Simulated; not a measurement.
Input and command of a calculation (plane waves; scalar-relativistic PAW potentials unless the input names others):

```yaml
crystal:
  lattice:
    - [2.6895239996, 0.0, 0.0]
    - [-1.3447619998, 2.3291961077, 0.0]
    - [0.0, 0.0, 4.2519209508]
  atoms:
    - { symbol: Ru, position: [0.3333333333, 0.6666666667, 0.2735187815] }
    - { symbol: Ru, position: [0.6666666667, 0.3333333333, 0.7264812185] }
basis:
  ecutwfc: 420
kpoints:
  mp_grid: { grid: [24, 24, 14] }
hamiltonian:
  xc: pbesol
scf:
  occupations: { method: gaussian, width: 0.15 }
  max_iter: 2
output:
  forces: true
  eigenvalues: true
  stress: true
```

```bash
dft run input.yaml --threads 2 --pin off --max-ram 5120MiB --backend cpu --events-out ev --progress --plain --runs-dir out
```

Abridged log:
```
Pseudopotentials: kind: paw
Pseudopotential: Ru, paw, valence charge 16, recommended cutoff 420 eV (normal)
Functional definition: PBEsol
Crystal: 2 atoms, lattice volume = 26.636 Å³
Basis set: ecut = 420 eV, 537 PW (Γ), exchange–correlation on 36×36×60 points (8 copies of the dense FFT grid, shifted against one another)
Bands: 20, of which v1, the nominal top of the filled ones, is band 16 counted from 1 (15 counted from 0)
Symmetry: 12 space group operations
Space group: P-3m1 (ITA 164), of the structure as read, at distance tolerance 3.0e-5 Å
k-points: 776 of 8064
Initial density: superposition of atomic densities (neutral atoms: chi_scale 0, normalization atom), corrected by the library's trained network
Initial wavefunctions: pseudopotential atomic-orbital guess
Functional: x = pbesol(κ = 0.804, μ = 0.12345679), c = pbesol(β = 0.046)
SCF iter   1: F=—  HF=-11632.746611 eV  |F-HF|=—  |Δ(HF+E_count)|=         —  Δρ=1.14e-2  dr2=2.15e-2  ethr=1.77e-3  ⟨swp⟩=4.0  Hψ=145426  notcnv=0
SCF iter   2: F=—  HF=-11632.742697 eV  |F-HF|=—  |Δ(HF+E_count)|=   3.91e-3  Δρ=5.96e-3  dr2=5.56e-3  ethr=6.71e-5  ⟨swp⟩=3.0  Hψ=85705  notcnv=0
```

Problem. What should be changed?

Solution. The fault is too few SCF iterations (scf.max_iter: not typed → 2, the first being the value of the sound run). Setting it back cures it. The log, from which this was withheld above, says: «Error: did not converge after 2 iterations: dr2 = 5.56e-3 (threshold 1.00e-7), under the density mixer `msr1`, which `scf.mixing.algorithm: auto` chose by the deck's other keys (type `scf.mixing.algorithm: msr1` to keep it); raise `scf.max_iter`, which need not help a stalled SCF, or adjust the mixing (`scf.mixing`) or, under a smearing, its width (`scf.occupations.width` …» The run stopped without converging. A reference run from the same start on usual settings converged with pressure 8.01 GPa, largest force 2.893 eV/Å, no gap on the mesh.

It took 20 s on 2 threads of AMD EPYC (Zen 3) (shared host), peak memory 0.56 GiB.